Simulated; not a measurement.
ZnCdSe2 under changes of volume

One of the cells (25.676 Å³/atom); the others are scaled copies at fixed shape and fractional positions:

```
CELL_PARAMETERS angstrom
4.15045 0.00000 0.00000
0.00000 4.15045 0.00000
0.00000 0.00000 5.96197
ATOMIC_POSITIONS crystal
Cd 0.00000 0.00000 0.00000
Se 0.50000 0.00000 0.27392
Se 0.00000 0.50000 0.72608
Zn 0.50000 0.50000 0.50000
```

The cell comes from a database or a generator and needn't be the stable form of this composition.

| Quantity | Value |
| --- | --- |
| Program | unnamed code |
| Functional | PBEsol |
| Potentials or basis | all-electron LAPW, scalar-relativistic |
| Cutoff | 280 eV (chosen from the basis error) |
| Basis error allowed | 0.002 eV/atom |
| k mesh | 7 × 7 × 5 |
| Occupations | fermi-dirac, width 0.05 eV |
| Spin | no spin polarisation |

```csv
volume (Å³/atom),energy over the lowest point (meV/atom),pressure (GPa),gap on the mesh (eV),largest force (eV/Å)
24.135,?,?,?,?
24.649,1.50,1.1,0.78,0.027
25.162,0.00,-0.1,0.72,0.039
25.676,2.28,-1.2,0.66,0.050
26.189,7.92,-2.2,0.61,0.059
26.703,16.54,-3.1,0.56,0.067
27.216,27.83,-3.9,0.51,0.075
```

Question: What does the run at 24.135 Å³/atom give?

Answer: Energy over the lowest point 7.20 meV/atom; pressure 2.5 GPa; gap on the mesh 0.83 eV; largest force 0.014 eV/Å.

Worked out: A Birch-Murnaghan fit of order 3 (a polynomial in V^(-2/3)) to the other rows has its minimum at 25.10 Å³/atom with B0 = V·E''(V) = 58 GPa and B' = 4.7 at fixed shape and positions, which overstates the stiffness. It gives 7.24 meV/atom at 24.135 Å³/atom, against the run's 7.20, and -dE/dV = 2.5 GPa, against 2.5. A straight line through the other rows of the gap, of slope -2.71 eV per unit of ln V (its deformation potential), extrapolates to 0.83 eV, against the run's 0.83.

Energies are extrapolated to zero smearing.

Spin-orbit coupling on Cd, Se is left out.

The runs don't all hold the same shells in valence.

Cost: 7 timed runs behind this (PBEsol single point; inputs of 4 atoms) took 23 to 26 s of wall time each (median 23 s), on 2 threads of Intel Xeon Platinum 8488C (Sapphire Rapids). Launch command: `dft run input.yaml --threads 2 --pin off --max-ram 6144MiB --backend cpu --events-out ev --progress --plain --runs-dir out`. The hosts were shared, so the times are rough. The program was a development build.
